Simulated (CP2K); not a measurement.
# FePt (Tetraferroplatinum) (P4/mmm) in CP2K: further runs, part 2 of 2

CP2K 2026.2. Earlier steps stand in the parts before.

**3. Relaxation of cell and atoms, PBEsol, collinear spin, ferromagnetic start, target pressure 10 GPa, at which the enthalpy is minimised**

The input, fept_vcrelax.inp:

```
&GLOBAL
  PROJECT fept_vcrelax
  RUN_TYPE CELL_OPT
  PRINT_LEVEL LOW
&END GLOBAL
&FORCE_EVAL
  METHOD QS
  STRESS_TENSOR ANALYTICAL
  &DFT
    BASIS_SET_FILE_NAME BASIS_MOLOPT
    BASIS_SET_FILE_NAME BASIS_MOLOPT_UZH
    POTENTIAL_FILE_NAME GTH_POTENTIALS
    UKS T
    MULTIPLICITY 5
    &MGRID
      CUTOFF 500
      REL_CUTOFF 60
      NGRIDS 5
    &END MGRID
    &QS
      METHOD GPW
      EPS_DEFAULT 1.0E-9
      EXTRAPOLATION USE_PREV_P
    &END QS
    &KPOINTS
      SCHEME MONKHORST-PACK 7 7 6
      GAMMA_CENTERED T
    &END KPOINTS
    &SCF
      SCF_GUESS ATOMIC
      EPS_SCF 5.0E-6
      MAX_SCF 150
      ADDED_MOS 16 20
      CHOLESKY OFF
      EPS_EIGVAL 1.0E-7
      &DIAGONALIZATION ON
        ALGORITHM STANDARD
      &END DIAGONALIZATION
      &MIXING ON
        METHOD BROYDEN_MIXING
        ALPHA 0.2
        BETA 1.5
        NBUFFER 10
      &END MIXING
      &SMEAR ON
        METHOD FERMI_DIRAC
        ELECTRONIC_TEMPERATURE 580.23
      &END SMEAR
    &END SCF
    &XC
      &XC_FUNCTIONAL
        &PBE
          PARAMETRIZATION PBESOL
        &END PBE
      &END XC_FUNCTIONAL
    &END XC
    &PRINT
      &KPOINTS ON
      &END KPOINTS
      &MULLIKEN ON
        &EACH
          CELL_OPT 0
        &END EACH
        ADD_LAST NUMERIC
      &END MULLIKEN
      &MO ON
        ENERGIES T
        OCCUPATION_NUMBERS T
        &EACH
          QS_SCF 0
          CELL_OPT 0
        &END EACH
        ADD_LAST NUMERIC
      &END MO
    &END PRINT
  &END DFT
  &SUBSYS
    &CELL
      A 2.7235000000 0.0000000000 0.0000000000
      B 0.0000000000 2.7235000000 0.0000000000
      C 0.0000000000 0.0000000000 3.7200000000
      PERIODIC XYZ
    &END CELL
    &COORD
      SCALED
      Pt  0.5000000000 0.5000000000 0.5000000000
      Fe  0.0000000000 0.0000000000 0.0000000000
    &END COORD
    &KIND Pt
      BASIS_SET DZVP-MOLOPT-SR-GTH-q18
      POTENTIAL GTH-PBE-q18
    &END KIND
    &KIND Fe
      BASIS_SET DZVP-MOLOPT-PBE-GTH-q16
      POTENTIAL GTH-PBE-q16
      POTENTIAL_FILE_NAME POTENTIAL_UZH
      MAGNETIZATION 3.0
    &END KIND
    &PRINT
      &ATOMIC_COORDINATES ON
      &END ATOMIC_COORDINATES
      &CELL ON
      &END CELL
    &END PRINT
  &END SUBSYS
  &PRINT
    &FORCES ON
    &END FORCES
    &STRESS_TENSOR ON
    &END STRESS_TENSOR
  &END PRINT
&END FORCE_EVAL
&MOTION
  &CELL_OPT
    OPTIMIZER BFGS
    MAX_ITER 40
    MAX_FORCE [eV*angstrom^-1] 0.03
    RMS_FORCE [eV*angstrom^-1] 0.03
    MAX_DR 1.0E-2
    RMS_DR 1.0E-2
    EXTERNAL_PRESSURE [bar] 100000.0
    PRESSURE_TOLERANCE [bar] 500
    KEEP_SPACE_GROUP T
  &END CELL_OPT
  &PRINT
    &TRAJECTORY ON
    &END TRAJECTORY
    &CELL ON
    &END CELL
    &FORCES ON
    &END FORCES
    &STRESS ON
    &END STRESS
    &RESTART OFF
    &END RESTART
    &RESTART_HISTORY OFF
    &END RESTART_HISTORY
  &END PRINT
&END MOTION
```

Potentials or basis: GTH_POTENTIALS Pt GTH-PBE-q18; POTENTIAL_UZH Fe GTH-PBE-q16; DZVP-MOLOPT-SR-GTH, DZVP-MOLOPT-PBE-GTH basis.

Launch:

```
$ OMP_NUM_THREADS=1 cp2k.psmp -i fept_vcrelax.inp -o fept_vcrelax.out
```

fept_vcrelax.out:

```text

 CP2K| version string:                                       CP2K version 2026.2
 CP2K| Input file name                                          fept_vcrelax.inp

 GLOBAL| Force Environment number                                              1
 GLOBAL| Basis set file name                                        BASIS_MOLOPT
 GLOBAL| Potential file name                                      GTH_POTENTIALS
 GLOBAL| MM Potential file name                                     MM_POTENTIAL
 GLOBAL| Coordinate file name                                      __STD_INPUT__
 GLOBAL| Method name                                                        CP2K
 GLOBAL| Project name                                               fept_vcrelax
 GLOBAL| Run type                                                       CELL_OPT
 GLOBAL| FFT library                                                       FFTW3
 GLOBAL| Diagonalization library                                       ScaLAPACK
 GLOBAL| Cholesky decomposition library                                ScaLAPACK
 GLOBAL| DGEMM library                                                      BLAS
 GLOBAL| Direct generalized diagonalization requested                          F
 GLOBAL| Matrix multiplication library                                 ScaLAPACK
 GLOBAL| Global print level                                                  LOW
 GLOBAL| Total number of message passing processes                             1
 GLOBAL| Number of threads for this process                                    1
 GLOBAL| CPU model name                                                  UNKNOWN

 CELL| Volume [angstrom^3]:                                            27.592922
 CELL| Vector a [angstrom]:       2.724     0.000     0.000   |a| =     2.723500
 CELL| Vector b [angstrom]:       0.000     2.724     0.000   |b| =     2.723500
 CELL| Vector c [angstrom]:       0.000     0.000     3.720   |c| =     3.720000
[... 901 lines left out ...]
 ***                    GEOMETRY OPTIMIZATION COMPLETED                      ***
 *******************************************************************************

 write_final_structure: Optimization converged, writing XYZ file gladly:
  fept_vcrelax-FINAL-1_4.xyz

 write_final_structure: Optimization converged, writing CIF file gladly:
  fept_vcrelax-FINAL-1_4.cif

 write_final_structure: Done!

                    Reevaluating energy at the minimum

 CELL| Volume [angstrom^3]:                                            26.026717
 CELL| Vector a [angstrom]:       2.661     0.000     0.000   |a| =     2.661367
 CELL| Vector b [angstrom]:       0.000     2.661     0.000   |b| =     2.661367
 CELL| Vector c [angstrom]:       0.000     0.000     3.675   |c| =     3.674598
 CELL| Angle (b,c), alpha [degree]:                                    90.000000
 CELL| Angle (a,c), beta  [degree]:                                    90.000000
 CELL| Angle (a,b), gamma [degree]:                                    90.000000
 CELL| Numerically orthorhombic:                                             YES
 CELL| Periodicity                                                           XYZ
[... 611 lines left out ...]
 MO|     34               2.112173              57.475154               0.000000
 MO|     35               2.168958              59.020354               0.000000
 MO| Sum:                                                              14.999999
 MO| E(Fermi):            0.575852 a.u.         15.669719 eV

 [... the levels of further k-points ...]

  Integrated spin density:                                          3.1513680281
  Integrated absolute spin density:                                 3.2959926768

 !-----------------------------------------------------------------------------!
                     Mulliken Population Analysis

 #  Atom  Element  Kind  Atomic population (alpha,beta) Net charge  Spin moment
       1     Pt       1         9.307952     9.092755    -0.400707     0.215196
       2     Fe       2         9.267732     6.331561     0.400707     2.936172
 # Total charge and spin       18.575684    15.424316    -0.000000     3.151368

 !-----------------------------------------------------------------------------!

 ENERGY| Total FORCE_EVAL ( QS ) energy [hartree]           -243.519884146055659
```

What came out:

| Item | Value |
| --- | --- |
| Free energy | -6626.5130 eV |
| Relaxed volume | 13.01 Å³/atom |
| Relaxed cell | a = 2.661 Å, b = 2.661 Å, c = 3.675 Å, α = 90.00°, β = 90.00°, γ = 90.00° |
| Space group after relaxing (to 0.05 Å) | P4/mmm (No. 123) |
| Energy change on relaxing (the enthalpy is what falls) | +12.7 meV/atom |
| Ionic steps | 6 |
| Pressure after relaxing | 10.0 GPa |
| Largest force after relaxing | 0.008 eV/Å |
| Net moment | 3.15 μB per cell |
| Absolute moment | 3.30 μB per cell |
| Site moments | Pt +0.22; Fe +2.94 μB |
| Mulliken charges | Pt -0.40; Fe +0.40 e |

Forces on the atoms (eV/Å):
```
Pt   0.000  0.000  0.000
Fe  -0.006 -0.006  0.000
```

Step by step:
```
step  energy change (eV)  largest force (eV/Å)  volume (Å³)
   1              0.0000                0.0000        27.59
   2             -0.0040                0.0045        27.37
   3              0.0392                0.0077        25.83
   4              0.0238                0.0081        26.05
   5              0.0253                0.0083        26.03
   6              0.0253                0.0083        26.03
```

Final structure:
```yaml
crystal:
  lattice:
    - [2.66137, 0.00000, 0.00000]
    - [0.00000, 2.66137, 0.00000]
    - [0.00000, 0.00000, 3.67460]
  atoms:
    - { symbol: Pt, position: [0.50000, 0.50000, 0.50000] }
    - { symbol: Fe, position: [0.00000, 0.00000, 0.00000] }
```

Caveat: Mulliken charges move with the basis; the potentials were made for another functional, which shifts forces and pressure; the basis of atomic orbitals isn't converged, which shifts pressures, moduli and gaps. Spin-orbit coupling is left out, which matters for the levels of Pt.
